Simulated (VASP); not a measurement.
K, 1 atom in the cell. The typed cell holds 1 atom: a = 4.777 Å, b = 4.713 Å, c = 4.916 Å, α = 60.68°, β = 58.43°, γ = 60.65°. This isn't the form of K at room conditions, which is bcc.

| Property | Result |
| --- | --- |
| Program | VASP 6.6.1 |
| Task | single point |
| Functional | PBE |
| Potentials or basis | VASP PAW PBE potentials, release 64 (K_sv) |
| Cutoff | 520 eV |
| k mesh | 5 × 5 × 5 |
| Occupations | fermi-dirac, width 0.05 eV |
| Spin | no spin polarisation |
| Dipole correction | no |
| Further INCAR settings | ALGO = Fast; EDIFF = 1e-06; NBANDS = 10 |

Potentials or basis: VASP PAW PBE potentials, release 64 (K_sv).

Command:

```console
$ cat potpaw_PBE.64/K_sv/POTCAR > POTCAR
$ mpirun -np 1 vasp_std > vasp.out
```

Hardware: 1 thread of Intel(R) Xeon(R) Platinum 8488C (Sapphire Rapids), on a shared host.

**Question.** Estimate the wall time of this run.

**Answer.** Wall time 30 s on 1 thread of Intel(R) Xeon(R) Platinum 8488C (Sapphire Rapids), with other jobs on the host, peak memory 0.23 GiB. Counts: scf iterations 11, k points 63.
